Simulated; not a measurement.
How NbRu stores the work of compression

All numbers below come from DFT PBEsol, scalar-relativistic, plane waves, PAW. (420 eV cutoff, 14×14×14 k-mesh, Gaussian smearing of 0.10 eV, no spin polarisation)

The relaxed crystal:

```
CELL_PARAMETERS angstrom
3.13919 0.00000 0.00000
0.00000 3.13919 0.00000
0.00000 0.00000 3.13919
ATOMIC_POSITIONS crystal
Nb 0.00000 0.00000 0.00000
Ru 0.50000 0.50000 0.50000
```

Cell and atoms were relaxed at each target pressure within the start's symmetry (Pm-3m), at zero temperature; other phases can be more stable under pressure. H = E + PV with P the target; E is the free energy at the smearing used, whose derivative the pressure is, per atom and counted from zero pressure.

```tsv
P (GPa)	V (Å³/atom)	E − E0 (meV)	H − H0 (meV)
0	15.468	0.0	0.0
3	15.290	1.6	287.9
8	15.016	11.0	760.8
15	14.672	35.5	1409.1
30	14.047	122.2	2752.5
60	13.093	385.5	5288.5
```

Q: Thermodynamics gives dH/dP = V along a relaxed path. Integrate V over P by the trapezoid rule and compare with the computed enthalpies.

A: With 1 eV/Å³ = 160.22 GPa, each step adds the mean volume times ΔP / 160.22:
| P (GPa) | ∫V dP (meV) | H − H0 (meV) | difference (meV) |
| --- | --- | --- | --- |
| 3 | 288.0 | 287.9 | 0.0 |
| 8 | 760.9 | 760.8 | 0.1 |
| 15 | 1409.4 | 1409.1 | 0.3 |
| 30 | 2753.8 | 2752.5 | 1.3 |
| 60 | 5294.7 | 5288.5 | 6.2 |

V(P) curves upward, so the trapezoid rule runs high; integrating a smooth curve through the same points (P as a polynomial of degree 4 in ln V) puts that excess at about 6.0 meV at 60 GPa, against the 6.2 meV found.

Q: At 60 GPa, how much of the enthalpy change is stored energy and how much is the PV term?

A: E rises by 385 meV/atom and PV is 60 × 13.093 / 160.22 = 4903 meV/atom, so PV makes 93 % of ΔH. So between rival structures at high pressure a small difference in volume can outweigh the difference in energy: 1 % of this volume is worth 49.0 meV/atom at this pressure.

Q: What bulk modulus do the lowest pressures give?

A: From the pressures that the runs reached, -2.99 GPa (15.656 Å³) and 2.99 GPa (15.290 Å³), B = −ΔP/Δln V = 5.98 / 0.0236 = 253 GPa, a mean over that range.

Run times: 7 of the runs behind this (inputs of 2 atoms) took 15 to 51 s of wall time each (median 17 s), on one thread of Arm Neoverse V1 or Intel Xeon at 2.5 GHz (Skylake/Cascade Lake). Of these: PBEsol cell relaxation, 51 s. Launch command: `dft run input.yaml --threads 1 --pin off --max-ram 2560MiB --backend cpu --events-out ev --progress --plain --runs-dir out`. The hosts were shared with other jobs. The program was a development build.
